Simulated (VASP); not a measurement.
# BaO (P6_3/mmc) in VASP: a series of runs

One crystal, BaO, is run at these levels: PBE; tasks: single point, relaxation of cell and atoms.

Everything below comes from runs of VASP 6.6.1. Logs are shortened: lines on timing, memory, paths and dates and some standing lists are left out, and cuts for length are marked.

## (1) Starting point

The structure is hexagonal, space group P6_3/mmc (No. 194). The conventional cell has a = 3.813 Å, b = 3.813 Å, c = 6.643 Å, α = 90.00°, β = 90.00°, γ = 120.00°. Ba (site symmetry -6m2) has 6 O at 2.76 Å as nearest neighbours. O (site symmetry -3m) is surrounded by 6 Ba at 2.76 Å.

The cell comes from a database or a generator and needn't be the stable form of this composition.

## (2) Single point, PBE

INCAR reads:

```
PREC = Accurate ; ENCUT = 520
EDIFF = 1E-7 ; ISMEAR = 0
SIGMA = 0.02 ; LREAL = False
LASPH = True ; NELM = 100
ALGO = Normal ; ISIF = 2
LWAVE = False ; LCHARG = False
GGA = PE ; NBANDS = 24
```

KPOINTS reads:

```
regular mesh
0
Gamma
  9 9 4
```

POSCAR reads:

```
BaO
1.0
    3.8129254928      0.0000000000      0.0000000000
   -1.9064627464      3.3020903395      0.0000000000
    0.0000000000      0.0000000000      6.6433533040
Ba O
2 2
Direct
    0.3333333333      0.6666666667      0.2500000000
    0.6666666667      0.3333333333      0.7500000000
    0.0000000000      0.0000000000      0.5000000000
    0.0000000000      0.0000000000      0.0000000000
```

Potentials or basis: VASP PAW PBE potentials, release 64 (Ba_sv, O).

Started as:

```console
> cat potpaw_PBE.64/Ba_sv/POTCAR potpaw_PBE.64/O/POTCAR > POTCAR
> mpirun -np 1 vasp_std > vasp.out
```

OUTCAR:

```text
PREC = Accurate
   ENCUT = 520
   EDIFF = 1E-7
   ISMEAR = 0
   LREAL = False
   LASPH = True
   NELM = 100
   ISIF = 2
   GGA = PE

 ion  position               nearest neighbor table
   1  0.333  0.667  0.250-   3 2.76   4 2.76   3 2.76   4 2.76   3 2.76   4 2.76   2 3.98   2 3.98
                             2 3.98   2 3.98   2 3.98   2 3.98
   2  0.667  0.333  0.750-   3 2.76   4 2.76   3 2.76   4 2.76   3 2.76   4 2.76   1 3.98   1 3.98
                             1 3.98   1 3.98   1 3.98   1 3.98
   3  0.000  0.000  0.500-   1 2.76   2 2.76   1 2.76   2 2.76   2 2.76   1 2.76
   4  0.000  0.000  0.000-   1 2.76   2 2.76   1 2.76   2 2.76   2 2.76   1 2.76

  LATTYP: Found a hexagonal cell.
 ALAT       =     3.8129254928
 C/A-ratio  =     1.7423244479

  Lattice vectors:

 A1 = (   3.8129254928,   0.0000000000,   0.0000000000)
 A2 = (  -1.9064627464,   3.3020903395,   0.0000000000)
 A3 = (   0.0000000000,   0.0000000000,   6.6433533040)

Analysis of symmetry for initial positions (statically):
=====================================================================
 Subroutine PRICEL returns:
 Original cell was already a primitive cell.

 Routine SETGRP: Setting up the symmetry group for a
 hexagonal supercell.

 Subroutine GETGRP returns: Found 24 space group operations
 (whereof 12 operations were pure point group operations)
 out of a pool of 24 trial point group operations.

The static configuration has the point symmetry D_3d.
 The point group associated with its full space group is D_6h.

Analysis of symmetry for dynamics (positions and initial velocities):
=====================================================================
 Subroutine PRICEL returns:
 Original cell was already a primitive cell.

 Routine SETGRP: Setting up the symmetry group for a
 hexagonal supercell.

 Subroutine GETGRP returns: Found 24 space group operations
 (whereof 12 operations were pure point group operations)
 out of a pool of 24 trial point group operations.

The dynamic configuration has the point symmetry D_3d.
 The point group associated with its full space group is D_6h.

 Subroutine INISYM returns: Found 24 space group operations
 (whereof 12 operations are pure point group operations),
 and found     1 'primitive' translations

----------------------------------------------------------------------------------------

                                     Primitive cell

  volume of cell :      83.6440
[... 93 lines left out ...]
   EDIFF  = 0.1E-06   stopping-criterion for ELM
   LREAL  =      F    real-space projection
   EDIFFG = 0.1E-05   stopping-criterion for IOM
   NSW    =      0    number of steps for IOM
   IBRION =     -1    ionic relax: 0-MD 1-quasi-New 2-CG
   NFREE  =      0    steps in history (QN), initial steepest desc. (CG)
   ISIF   =      2    stress and relaxation
   ISYM   =      2    0-nonsym 1-usesym 2-fastsym
   POTIM  = 0.5000    time-step for ionic-motion
   TEBEG  =    0.0;   TEEND  =   0.0 temperature during run
   PSTRESS=    0.0 pullay stress
   NELECT =      32.0000    total number of electrons
   NUPDOWN=      -1.0000    fix difference up-down
   EMIN   =  10.00;   EMAX   =-10.00  energy-range for DOS
   EFERMI =   0.00;   METHOD = LEGACY
   ISMEAR =     0;   SIGMA  =   0.02  broadening in eV -4-tet -1-fermi 0-gaus
   EFERMI_NEDOS =   21; number of points for ismear=-14 and -15
   IALGO  =     38    algorithm
   IMIX   =      4    mixing-type and parameters
     AMIX     =   0.40;   BMIX     =  1.00
     AMIX_MAG =   1.60;   BMIX_MAG =  1.00
  volume/ion in A,a.u.               =      20.91       141.11
  Fermi-wavevector in a.u.,A,eV,Ry     =   1.188447  2.245840 19.216966  1.412407
  Thomas-Fermi vector in A             =   2.324577
   LORBIT       =      0    0 simple, 1 ext, 2 COOP (PROOUT), +10 PAW based schemes
   GGA     = PE    functional components
   LHFCALC =     F    Hartree Fock is set to
   AEXX    =    0.0000 exact exchange contribution
   IVDW    =     0    specifies the selected vdW correction
   LEPSILON=     F    determine dielectric tensor
   LRPA    =     F    only Hartree local field effects (RPA)
 non-spin polarized calculation
 Gauss-broadening in eV      SIGMA  =   0.02
  energy-cutoff  :      520.00
  volume of cell :       83.64
 maximum number of plane-waves:      2277
   NGX = 15   NGY = 15   NGZ = 25

 number of electron      32.0000006 magnetization

 Free energy of the ion-electron system (eV)
  ---------------------------------------------------
  ext. energy  EPLUGINS =         0.00000000
  ---------------------------------------------------
  free energy    TOTEN  =       -23.50242680 eV

  energy without entropy =      -23.50242680  energy(sigma->0) =      -23.50242680

 E-fermi :   2.2066     XC(G=0):  -9.7031

 val. band max:        2.0626749339   @ k =   0.0000   0.0000   0.0000
 cond. band min:       4.4832050942   @ k =   0.4444  -0.0000   0.0000
 fundamental gap:      2.4205301604
 Fermi energy:         2.2065678962

 k-point     1 :       0.0000    0.0000    0.0000
  band No.  band energies     occupation
      1     -23.9879      2.00000
      2     -23.7660      2.00000
      3     -13.8014      2.00000
      4     -13.0642      2.00000
      5      -8.5155      2.00000
      6      -8.5011      2.00000
[... 637 lines left out ...]
     23      10.7249      0.00000
     24      10.7288      0.00000

 [... further k-points ...]

------------------------ aborting loop because EDIFF is reached ----------------------------------------

  FORCE on cell =-STRESS in cart. coord.  units (eV):
  Direction    XX          YY          ZZ          XY          YZ          ZX
  --------------------------------------------------------------------------------------
  -------------------------------------------------------------------------------------
  Total        0.9067419      0.9067419      0.8456920      0.0000000     -0.0000000      0.0000000
  in kB       17.3683929     17.3683929     16.1990001      0.0000000     -0.0000000      0.0000000
  external PRESSURE =      16.9785953 kB  Pullay stress =       0.0000000 kB

 VOLUME and BASIS-vectors are now :
 -----------------------------------------------------------------------------
  energy-cutoff  :      520.00
  volume of cell :       83.64
      direct lattice vectors                 reciprocal lattice vectors
     3.812925493  0.000000000  0.000000000     0.262265812  0.151419237  0.000000000
    -1.906462746  3.302090339  0.000000000     0.000000000  0.302838474  0.000000000
     0.000000000  0.000000000  6.643353304     0.000000000  0.000000000  0.150526391

 POSITION                                       TOTAL-FORCE (eV/Angst)
 -----------------------------------------------------------------------------------
     -0.00000      2.20139      1.66084         0.000000      0.000000      0.000000
      1.90646      1.10070      4.98251        -0.000000     -0.000000      0.000000
      0.00000      0.00000      3.32168         0.000000     -0.000000      0.000000
      0.00000      0.00000      0.00000         0.000000     -0.000000      0.000000
 -----------------------------------------------------------------------------------
    total drift:                                0.000000     -0.000000      0.000000

  FREE ENERGIE OF THE ION-ELECTRON SYSTEM (eV)
  ---------------------------------------------------
  free  energy   TOTEN  =       -23.5024268014 eV

  energy  without entropy=      -23.5024268014  energy(sigma->0) =      -23.50242680
```

OSZICAR:

```text
N       E                     dE             d eps       ncg     rms          rms(c)
DAV:   1     0.196595175614E+03    0.19660E+03   -0.15174E+04  1728   0.122E+03
DAV:   2    -0.188609066471E+02   -0.21546E+03   -0.20114E+03  2800   0.251E+02
DAV:   3    -0.286537521583E+02   -0.97928E+01   -0.97132E+01  2216   0.545E+01
DAV:   4    -0.288179341704E+02   -0.16418E+00   -0.16414E+00  2432   0.622E+00
DAV:   5    -0.288193434515E+02   -0.14093E-02   -0.14090E-02  2240   0.523E-01    0.136E+01
DAV:   6    -0.238815846692E+02    0.49378E+01   -0.24538E+01  1800   0.275E+01    0.917E+00
DAV:   7    -0.235502731036E+02    0.33131E+00   -0.22731E+00  2200   0.844E+00    0.337E+00
DAV:   8    -0.234908985636E+02    0.59375E-01   -0.22442E-01  1944   0.343E+00    0.127E+00
DAV:   9    -0.234994186958E+02   -0.85201E-02   -0.32660E-02  2384   0.124E+00    0.306E-01
DAV:  10    -0.235023687649E+02   -0.29501E-02   -0.38774E-03  1848   0.421E-01    0.808E-02
DAV:  11    -0.235023997965E+02   -0.31032E-04   -0.72573E-04  2344   0.171E-01    0.169E-02
DAV:  12    -0.235024276885E+02   -0.27892E-04   -0.11974E-04  1848   0.644E-02    0.171E-02
DAV:  13    -0.235024264157E+02    0.12728E-05   -0.83090E-06  2224   0.187E-02    0.834E-03
DAV:  14    -0.235024268467E+02   -0.43097E-06   -0.11092E-06  2000   0.600E-03    0.495E-04
DAV:  15    -0.235024268014E+02    0.45253E-07   -0.53960E-08  1528   0.141E-03
   1 F= -.23502427E+02 E0= -.23502427E+02  d E =-.115224E-26
```

Run time: 31 s. Hardware: 1 thread of Intel Xeon 6975P-C (Granite Rapids), shared host; peak memory 0.22 GiB.

What came out:

```yaml
Free_energy: -23.5024 eV
Pressure: 1.7 GPa
Band_gap_on_the_k_mesh: 2.42 eV, indirect (least direct gap 2.51 eV)
```

Caveat: spin-orbit coupling is left out, which moves the levels of the heavy elements; an odd mesh through Γ misses points on the zone boundary, where band edges often lie.

## (3) Relaxation of cell and atoms, PBE

This run uses another cell than the first one, of 21.01 Å³/atom, 1.005 times its volume.

INCAR reads:

```
PREC     = Accurate       # precision mode
ENCUT    = 600            # plane-wave cutoff, eV
EDIFF    = 1E-6           # SCF threshold, eV
ISMEAR   = 0              # smearing method
SIGMA    = 0.02           # smearing width, eV
LREAL    = False          # projectors in reciprocal space
LASPH    = True           # aspherical terms in the spheres
NELM     = 100            # most SCF steps
ALGO     = Fast           # electronic algorithm
ISIF     = 3              # what is computed and relaxed
LWAVE    = False          # write WAVECAR
LCHARG   = False          # write CHGCAR
GGA      = PE             # functional
IBRION   = 2              # ionic algorithm
NSW      = 100            # ionic steps
EDIFFG   = -0.005         # ionic threshold
```

KPOINTS reads:

```
Automatic mesh
0
Gamma
  9 9 4
```

POSCAR reads:

```
BaO
1.0
    3.8186334614      0.0000000000      0.0000000000
   -1.9093167307      3.3070335853      0.0000000000
    0.0000000000      0.0000000000      6.6541991900
Ba O
2 2
Direct
    0.3333333300      0.6666666700      0.2500000000
    0.6666666700      0.3333333300      0.7500000000
    0.0000000000      0.0000000000      0.5000000000
    0.0000000000      0.0000000000      0.0000000000
```

Potentials or basis: VASP PAW PBE potentials, release 64 (Ba_sv, O).

Started as:

```console
> cat potpaw_PBE.64/Ba_sv/POTCAR potpaw_PBE.64/O/POTCAR > POTCAR
> mpirun -np 1 vasp_std > vasp.out
```

Run time: 1.9 min. Hardware: 1 thread of Intel Xeon 6975P-C (Granite Rapids), shared host; peak memory 0.28 GiB.

Results (log left out):

| Quantity | Value |
| --- | --- |
| Free energy | -23.5165 eV |
| Relaxed volume | 21.40 Å³/atom |
| Relaxed cell | a = 3.845 Å, b = 3.845 Å, c = 6.686 Å, α = 90.00°, β = 90.00°, γ = 120.00° |
| Space group after relaxing (to 0.05 Å) | P6_3/mmc (No. 194) |
| Energy gained by relaxing | 1.6 meV/atom |
| Ionic steps | 5 |
| Pressure after relaxing | 0.0 GPa |
| Band gap on the k mesh | 2.41 eV, indirect (least direct gap 2.51 eV) |

The path:
| step | energy change (eV) | largest force (eV/Å) | pressure (GPa) | volume (Å³) |
| --- | --- | --- | --- | --- |
| 1 | 0.0000 | 0.0000 | 1.25 | 84.03 |
| 2 | -0.0058 | 0.0000 | -0.34 | 86.05 |
| 3 | -0.0062 | 0.0000 | -0.03 | 85.62 |
| 4 | -0.0062 | 0.0000 | 0.00 | 85.59 |
| 5 | -0.0063 | 0.0000 | 0.01 | 85.59 |

Final structure:
```xyz
4
Lattice="3.8448 0.0000 0.0000 -1.9224 3.3297 0.0000 0.0000 0.0000 6.6857" Properties=species:S:1:pos:R:3 pbc="T T T"
Ba    0.0000    2.2198    1.6714
Ba    1.9224    1.1099    5.0143
O     0.0000    0.0000    3.3429
O     1.9224    3.3297    0.0000
```

Levels at points of the mesh, in eV from the valence-band top:
```csv
k point,band 13,band 14,band 15,band 16,band 17,band 18,band 19,band 20
"(0.00, 0.00, 0.00)",-0.98,-0.84,-0.84,0.00,3.03,3.89,4.09,5.06
"(0.00, 0.00, 0.50)",-0.94,-0.94,-0.94,-0.94,3.99,3.99,5.42,5.42
```

Caveat: spin-orbit coupling is left out, which moves the levels of the heavy elements; an odd mesh through Γ misses points on the zone boundary, where band edges often lie.

## (4) Single point, PBE

INCAR reads:

```
ALGO     = Fast           # electronic algorithm
EDIFF    = 1E-6           # SCF threshold, eV
ENCUT    = 520            # plane-wave cutoff, eV
GGA      = PE             # functional
ISIF     = 2              # what is computed and relaxed
ISMEAR   = 0              # smearing method
LASPH    = True           # aspherical terms in the spheres
LCHARG   = True           # write CHGCAR
LELF     = True           # ELF
LREAL    = False          # projectors in reciprocal space
LVHAR    = True         
LWAVE    = False          # write WAVECAR
NBANDS   = 24             # bands
NELM     = 100            # most SCF steps
PREC     = Accurate       # precision mode
SIGMA    = 0.02           # smearing width, eV
```

KPOINTS reads:

```
k-points
0
Gamma
  9 9 4
```

POSCAR reads:

```
BaO
1.0
    3.8129254928      0.0000000000      0.0000000000
   -1.9064627464      3.3020903395      0.0000000000
    0.0000000000      0.0000000000      6.6433533040
Ba O
2 2
Direct
    0.3333333333      0.6666666667      0.2500000000
    0.6666666667      0.3333333333      0.7500000000
    0.0000000000      0.0000000000      0.5000000000
    0.0000000000      0.0000000000      0.0000000000
```

Potentials or basis: VASP PAW PBE potentials, release 64 (Ba_sv, O).

Started as:

```console
> cat potpaw_PBE.64/Ba_sv/POTCAR potpaw_PBE.64/O/POTCAR > POTCAR
> mpirun -np 1 vasp_std > vasp.out
```

OUTCAR:

```text
EDIFF = 1E-6
   ENCUT = 520
   GGA = PE
   ISIF = 2
   ISMEAR = 0
   LASPH = True
   LREAL = False
   NELM = 100
   PREC = Accurate

 ion  position               nearest neighbor table
   1  0.333  0.667  0.250-   3 2.76   4 2.76   3 2.76   4 2.76   3 2.76   4 2.76   2 3.98   2 3.98
                             2 3.98   2 3.98   2 3.98   2 3.98
   2  0.667  0.333  0.750-   3 2.76   4 2.76   3 2.76   4 2.76   3 2.76   4 2.76   1 3.98   1 3.98
                             1 3.98   1 3.98   1 3.98   1 3.98
[... 856 lines left out ...]
  --------------------------------------------------------------------------------------
  -------------------------------------------------------------------------------------
  Total        0.9054699      0.9054699      0.8440126      0.0000000      0.0000000      0.0000000
  in kB       17.3440294     17.3440294     16.1668314      0.0000000      0.0000000      0.0000000
  external PRESSURE =      16.9516301 kB  Pullay stress =       0.0000000 kB

 VOLUME and BASIS-vectors are now :
 -----------------------------------------------------------------------------
  energy-cutoff  :      520.00
  volume of cell :       83.64
      direct lattice vectors                 reciprocal lattice vectors
     3.812925493  0.000000000  0.000000000     0.262265812  0.151419237  0.000000000
    -1.906462746  3.302090339  0.000000000     0.000000000  0.302838474  0.000000000
     0.000000000  0.000000000  6.643353304     0.000000000  0.000000000  0.150526391

 POSITION                                       TOTAL-FORCE (eV/Angst)
 -----------------------------------------------------------------------------------
     -0.00000      2.20139      1.66084        -0.000000      0.000000      0.000000
      1.90646      1.10070      4.98251         0.000000     -0.000000      0.000000
      0.00000      0.00000      3.32168        -0.000000      0.000000      0.000000
      0.00000      0.00000      0.00000        -0.000000      0.000000      0.000000
 -----------------------------------------------------------------------------------
    total drift:                                0.000000     -0.000000      0.000000

  FREE ENERGIE OF THE ION-ELECTRON SYSTEM (eV)
  ---------------------------------------------------
  free  energy   TOTEN  =       -23.5024262160 eV

  energy  without entropy=      -23.5024262160  energy(sigma->0) =      -23.50242622
```

OSZICAR:

```text
N       E                     dE             d eps       ncg     rms          rms(c)
DAV:   1     0.196595175614E+03    0.19660E+03   -0.15174E+04  1728   0.122E+03
DAV:   2    -0.188609066471E+02   -0.21546E+03   -0.20114E+03  2800   0.251E+02
DAV:   3    -0.286537521583E+02   -0.97928E+01   -0.97132E+01  2216   0.545E+01
[... 11 lines left out ...]
RMM:  15    -0.235024114726E+02   -0.14736E-04   -0.19135E-04  2669   0.416E-02    0.819E-03
RMM:  16    -0.235024206369E+02   -0.91644E-05   -0.10091E-04  2493   0.310E-02    0.626E-03
RMM:  17    -0.235024237774E+02   -0.31405E-05   -0.32763E-05  2096   0.160E-02    0.409E-03
RMM:  18    -0.235024255641E+02   -0.17867E-05   -0.16464E-05  1927   0.108E-02    0.132E-03
RMM:  19    -0.235024262160E+02   -0.65193E-06   -0.65026E-06  1695   0.665E-03
   1 F= -.23502426E+02 E0= -.23502426E+02  d E =-.825575E-39
```

It took 44 s on 1 thread of Intel Xeon 6975P-C (Granite Rapids), shared host; peak memory 0.22 GiB.

Results:

* Free energy: -23.5024 eV
* Pressure: 1.7 GPa
* Band gap on the k mesh: 2.42 eV, indirect (least direct gap 2.51 eV)

Caveat: spin-orbit coupling is left out, which moves the levels of the heavy elements; an odd mesh through Γ misses points on the zone boundary, where band edges often lie.
